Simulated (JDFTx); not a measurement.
# MnPt (P4/mmm) in JDFTx: reference runs

Reference runs on MnPt: the cell as given.

Everything below comes from runs of JDFTx 1.7.0 (patched build). Logs are shortened: lines on timing, memory, paths and dates and some standing lists are left out, and cuts for length are marked. The log counts tension as positive stress, the text compression.

## (1) Starting point

It takes space group P4/mmm (No. 123, tetragonal). Conventional cell: a = 2.830 Å, b = 2.830 Å, c = 3.660 Å, α = 90.00°, β = 90.00°, γ = 90.00°. Around Pt (site symmetry 4/mmm) lie 8 Mn at 2.71 Å and 4 Pt at 2.83 Å. Mn (site symmetry 4/mmm) is surrounded by 8 Pt at 2.71 Å and 4 Mn at 2.83 Å.

## (2) Single point, PBE, collinear spin, ferromagnetic start

MnPt.in

```
lattice \
    5.3479249327     0.0000000000     0.0000000000 \
    0.0000000000     5.3479249327     0.0000000000 \
    0.0000000000     0.0000000000     6.9163976161
coords-type Lattice
ion Pt     0.5000000000     0.5000000000     0.5000000000 1
ion Mn     0.0000000000     0.0000000000     0.0000000000 1

ion-species pseudo/Pt.upf
ion-species pseudo/Mn.upf
elec-cutoff 48 384
elec-ex-corr gga-PBE
kpoint-folding 9 9 7
elec-smearing Fermi 0.0018374661
elec-n-bands 26
spintype z-spin
initial-magnetic-moments Mn 4
elec-initial-magnetization 4 no
electronic-SCF nIterations 100 energyDiffThreshold 1e-09
electronic-minimize nIterations 30 energyDiffThreshold 1e-7
converge-empty-states yes
forces-output-coords Cartesian

dump-name run.$VAR
dump End Ecomponents EigStats BandEigs Kpoints Forces Stress
```

Potentials or basis: PseudoDojo-SR-PBE-0.5-standard.

Started as:

```console
$ jdftx -c 1 -i MnPt.in -o MnPt.out
```

Log:

```text
*************** JDFTx 1.7.0 (patched build) ***************

Input parsed successfully to the following command list (including defaults):
[... the input with its defaults ...]

---------- Setting up symmetries ----------

Found 16 point-group symmetries of the bravais lattice
Found 16 space-group symmetries with basis
Applied RMS atom displacement 0 bohrs to make symmetries exact.

---------- Initializing the Grid ----------
R =
[      5.34792            0            0  ]
[            0      5.34792            0  ]
[            0            0       6.9164  ]
unit cell volume = 197.811
G =
[    1.17488          0          0  ]
[          0    1.17488          0  ]
[          0          0   0.908448  ]
Minimum fftbox size, Smin = [  48  48  64  ]
Chosen fftbox size, S = [  48  48  64  ]

---------- Initializing tighter grid for wavefunction operations ----------
R =
[      5.34792            0            0  ]
[            0      5.34792            0  ]
[            0            0       6.9164  ]
unit cell volume = 197.811
G =
[    1.17488          0          0  ]
[          0    1.17488          0  ]
[          0          0   0.908448  ]
Minimum fftbox size, Smin = [  36  36  44  ]
Chosen fftbox size, S = [  36  36  48  ]

---------- Exchange Correlation functional ----------
Initalized PBE GGA exchange.
Initalized PBE GGA correlation.

---------- Setting up pseudopotentials ----------
Width of ionic core gaussian charges (only for fluid interactions / plotting) set to 0

Reading pseudopotential file 'pseudo/Pt.upf':
  'Pt' pseudopotential, 'PBE' functional
  Generated using ONCVPSP code by D. R. Hamann
  18 valence electrons, 4 orbitals, 8 projectors, 1001 radial grid points, with lMax = 3
    5S    l: 0   occupation:  2.0   eigenvalue: -3.741794
    5P    l: 1   occupation:  6.0   eigenvalue: -2.058655
    5D    l: 2   occupation:  9.0   eigenvalue: -0.225689
    6S    l: 0   occupation:  1.0   eigenvalue: -0.207978
  Core radius for overlap checks: 1.88 bohrs.

Reading pseudopotential file 'pseudo/Mn.upf':
  'Mn' pseudopotential, 'PBE' functional
  Generated using ONCVPSP code by D. R. Hamann
  15 valence electrons, 4 orbitals, 6 projectors, 1001 radial grid points, with lMax = 2
    3S    l: 0   occupation:  2.0   eigenvalue: -3.156011
    3P    l: 1   occupation:  6.0   eigenvalue: -2.006265
    3D    l: 2   occupation:  5.0   eigenvalue: -0.248833
    4S    l: 0   occupation:  2.0   eigenvalue: -0.187687
  Core radius for overlap checks: 1.55 bohrs.

Initialized 2 species with 2 total atoms.

Folded 1 k-points by 9x9x7 to 567 k-points.

---------- Setting up k-points, bands, fillings ----------
Reduced to 60 k-points under symmetry.
Computing the number of bands and number of electrons
Calculating initial fillings.
nElectrons:  33.000000   nBands: 26   nStates: 120

----- Setting up reduced wavefunction bases (one per k-point) -----
average nbasis = 3141.910 , ideal nbasis = 3142.002

---------- Setting up ewald sum ----------
Optimum gaussian width for ewald sums = 2.070882 bohr.
Real space sum over 1089 unit cells with max indices [  5  5  4  ]
Reciprocal space sum over 1815 terms with max indices [  5  5  7  ]

---------- Allocating electronic variables ----------
Initializing wave functions:  linear combination of atomic orbitals
Note: number of bands (26) exceeds available atomic orbitals (20)
Pt pseudo-atom occupations:   s ( 2 0 )  p ( 6 )  d ( 10 )
Mn (M=4) pseudo-atom majority spin occupations:   s ( 1 0.5 )  p ( 3 )  d ( 5 )
Mn (M=4) pseudo-atom minority spin occupations:   s ( 1 0 )  p ( 3 )  d ( 1.5 )
	FillingsUpdate:  mu: +1.671468082  nElectrons: 33.000000  magneticMoment: [ Abs: 0.52370  Tot: +0.52366 ]
LCAOMinimize: Iter:   0  F: -210.3778636677256486  |grad|_K:  2.271e-02  alpha:  1.000e+00
	FillingsUpdate:  mu: +0.936472333  nElectrons: 33.000000  magneticMoment: [ Abs: 2.42346  Tot: +2.41165 ]
LCAOMinimize: Iter:   1  F: -223.4179390887776719  |grad|_K:  1.305e-02  alpha:  2.893e-01  linmin:  1.167e-01  cgtest: -6.333e-01
LCAOMinimize: 	Bad step direction: g.d > 0.
[... 35 lines of inner loops ...]
LCAOMinimize: Iter:  13  F: -225.0591555939189732  |grad|_K:  2.044e-06  alpha:  3.903e-01  linmin: -4.373e-05  cgtest: -1.158e-02
	FillingsUpdate:  mu: +0.732594119  nElectrons: 33.000000  magneticMoment: [ Abs: 4.33993  Tot: +4.29387 ]
LCAOMinimize: Iter:  14  F: -225.0591556547051937  |grad|_K:  3.387e-07  alpha:  3.585e-01  linmin: -6.154e-04  cgtest:  5.960e-02
LCAOMinimize: Converged (|Delta F|<1.000000e-06 for 2 iters).

-------- Electronic minimization -----------
Will mix electronic density at each iteration.
	FillingsUpdate:  mu: +0.732594119  nElectrons: 33.000000  magneticMoment: [ Abs: 4.33993  Tot: +4.29387 ]
	FillingsUpdate:  mu: +0.726699307  nElectrons: 33.000000  magneticMoment: [ Abs: 4.33993  Tot: +4.29387 ]
SCF: Cycle:  0   F: -225.095898363850608   dF: -3.674e-02   |Residual|: 6.750e-02   |deigs|: 2.098e-01
	FillingsUpdate:  mu: +0.717430443  nElectrons: 33.000000  magneticMoment: [ Abs: 4.30462  Tot: +4.20597 ]
SCF: Cycle:  1   F: -225.098651054834619   dF: -2.753e-03   |Residual|: 2.672e-02   |deigs|: 1.197e-02
	FillingsUpdate:  mu: +0.718260800  nElectrons: 33.000000  magneticMoment: [ Abs: 4.31251  Tot: +4.21399 ]
SCF: Cycle:  2   F: -225.098849751431430   dF: -1.987e-04   |Residual|: 1.372e-02   |deigs|: 2.460e-03
	FillingsUpdate:  mu: +0.717611505  nElectrons: 33.000000  magneticMoment: [ Abs: 4.33164  Tot: +4.22980 ]
SCF: Cycle:  3   F: -225.098860201167327   dF: -1.045e-05   |Residual|: 9.279e-03   |deigs|: 1.984e-03
	FillingsUpdate:  mu: +0.718101059  nElectrons: 33.000000  magneticMoment: [ Abs: 4.34236  Tot: +4.23679 ]
SCF: Cycle:  4   F: -225.099041302400934   dF: -1.811e-04   |Residual|: 2.747e-03   |deigs|: 1.156e-03
	FillingsUpdate:  mu: +0.717976573  nElectrons: 33.000000  magneticMoment: [ Abs: 4.34608  Tot: +4.24161 ]
SCF: Cycle:  5   F: -225.099047778931578   dF: -6.477e-06   |Residual|: 7.575e-04   |deigs|: 2.265e-04
	FillingsUpdate:  mu: +0.717935820  nElectrons: 33.000000  magneticMoment: [ Abs: 4.34557  Tot: +4.24196 ]
SCF: Cycle:  6   F: -225.099047871347608   dF: -9.242e-08   |Residual|: 2.968e-04   |deigs|: 6.811e-05
	FillingsUpdate:  mu: +0.717940692  nElectrons: 33.000000  magneticMoment: [ Abs: 4.34548  Tot: +4.24176 ]
SCF: Cycle:  7   F: -225.099047893245256   dF: -2.190e-08   |Residual|: 1.147e-04   |deigs|: 4.132e-05
	FillingsUpdate:  mu: +0.717946252  nElectrons: 33.000000  magneticMoment: [ Abs: 4.34550  Tot: +4.24160 ]
SCF: Cycle:  8   F: -225.099047900012465   dF: -6.767e-09   |Residual|: 2.820e-05   |deigs|: 3.718e-05
	FillingsUpdate:  mu: +0.717945780  nElectrons: 33.000000  magneticMoment: [ Abs: 4.34550  Tot: +4.24158 ]
SCF: Cycle:  9   F: -225.099047901042070   dF: -1.030e-09   |Residual|: 1.118e-05   |deigs|: 2.901e-05
	FillingsUpdate:  mu: +0.717945488  nElectrons: 33.000000  magneticMoment: [ Abs: 4.34548  Tot: +4.24158 ]
SCF: Cycle: 10   F: -225.099047901415076   dF: -3.730e-10   |Residual|: 3.448e-06   |deigs|: 4.415e-05
	FillingsUpdate:  mu: +0.717945655  nElectrons: 33.000000  magneticMoment: [ Abs: 4.34548  Tot: +4.24158 ]
SCF: Cycle: 11   F: -225.099047901527541   dF: -1.125e-10   |Residual|: 1.788e-06   |deigs|: 2.597e-05
SCF: Converged (|Delta E|<1.000000e-09 for 2 iters).

Setting wave functions to eigenvectors of Hamiltonian
Converging empty states (this may take a while): |deigs|: 2.512e-04

# Stress tensor in Cartesian coordinates [Eh/a0^3]:
[  -0.00025178            0            0  ]
[            0  -0.00025178            0  ]
[            0            0  -5.6491e-05  ]

# Ionic positions in lattice coordinates:
ion Pt   0.500000000000000   0.500000000000000   0.500000000000000 1
ion Mn   0.000000000000000   0.000000000000000   0.000000000000000 1

# Forces in Cartesian coordinates:
force Pt  -0.000000000000000   0.000000000000000   0.000000000000000 1
force Mn  -0.000000000000000   0.000000000000000   0.000000000000000 1

# Energy components:
   Eewald =     -170.7574064257848363
       EH =       46.4379800620376741
     Eloc =     -159.5014798533065346
      Enl =        0.6889788143603462
      Exc =      -42.1568126971550328
 Exc_core =       14.4382353403292463
       KE =       85.7518426408636287
-------------------------------------
     Etot =     -225.0986621186555112
       TS =        0.0003857828720197
-------------------------------------
        F =     -225.0990479015275412

IonicMinimize: Iter:   0  F: -225.099047901527541  |grad|_K:  8.763e-43
IonicMinimize: Converged (|grad|_K<1.000000e-04).

#--- Lowdin population analysis ---
# oxidation-state Pt -0.144
# magnetic-moments Pt +0.324
# oxidation-state Mn +0.511
# magnetic-moments Mn +3.986

Dumping 'run.eigStats' ...
	eMin: -2.905609 at state 0 ( [ +0.000000 +0.000000 +0.000000 ] spin 1 )
	HOMO: +0.717681 at state 86 ( [ +0.111111 +0.222222 +0.285714 ] spin -1 )
	mu  : +0.717946
	LUMO: +0.718675 at state 42 ( [ +0.222222 +0.333333 +0.285714 ] spin 1 )
	eMax: +1.463782 at state 86 ( [ +0.111111 +0.222222 +0.285714 ] spin -1 )
	HOMO-LUMO gap: +0.000994
	Optical gap  : +0.010624 at state 52 ( [ +0.333333 +0.444444 +0.000000 ] spin 1 )
Done!
```

Run time: 8.5 min. Hardware: 1 thread of Arm Neoverse V1, shared host; peak memory 0.49 GiB.

What came out:

```
Free energy            : -6125.2571 eV
Pressure               : 5.5 GPa
Band gap on the k mesh : none (metal or under the smearing width)
Net moment             : 4.24 μB per cell
Absolute moment        : 4.35 μB per cell
Site moments           : Pt +0.32; Mn +3.99 μB
```

The run has no spin-orbit coupling, so splittings on Pt are missing.
